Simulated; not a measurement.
What a change of settings does to a run on LuTe

Structure from Materials Project entry mp-1254 (possibly hypothetical), not relaxed further.

First run: DFT, r2SCAN, all-electron PAW with datasets made for the crystal, scalar-relativistic.

Command: `dft run input.yaml --threads 1 --pin off --max-ram 2048MiB --backend cpu --events-out ev --progress --plain --runs-dir out` The run took 65 s on 1 thread of Arm Neoverse V1, with other jobs on the host.

```yaml
crystal:
  lattice:
    - [0.0, 3.0069086034, 3.0069086034]
    - [3.0069086034, 0.0, 3.0069086034]
    - [3.0069086034, 3.0069086034, 0.0]
  atoms:
    - { symbol: Lu, position: [0.0, 0.0, 0.0] }
    - { symbol: Te, position: [0.5, 0.5, 0.5] }
kpoints:
  mp_grid: { grid: [12, 12, 12] }
  band_path:
    path:
      - [0.0, 0.0, 0.0]
      - [0.5, 0.0, 0.5]
      - [0.625, 0.25, 0.625]
      - [0.375, 0.375, 0.75]
      - [0.0, 0.0, 0.0]
      - [0.5, 0.5, 0.5]
      - [0.5, 0.25, 0.75]
      - [0.5, 0.0, 0.5]
    npoints: 8
scf:
  occupations: { method: fermi_dirac, width: 0.08 }
hamiltonian:
  xc: r2scan
  pseudopotentials: { kind: all_electron, datasets: crystal }
output:
  forces: true
  stress: true
  eigenvalues: true
  efg: { contact_densities: true }
```

Result: converged; pressure 0.22 GPa; 12 SCF iterations.

Spin–orbit coupling is left out, though it moves levels of the heavy atoms by tenths of an eV or more.

The input is then changed:

```diff
@@ -30,3 +30,4 @@
   eigenvalues: true
   efg: { contact_densities: true }
+accuracy: high
```

Question: Predict the outcome of the changed run.

Answer: It was refused before any iteration. The program says:
```
Error: hamiltonian.pseudopotentials.datasets: crystal, beside a feature not held to (accuracy, as the run sets its own cutoffs) — the datasets of this kind: all_electron run are made for its crystal, and no such run has been held to what stands beside, or a reason given rules it out; change each as told or leave it out, or set another kind (and leave the keys of all_electron out)
```
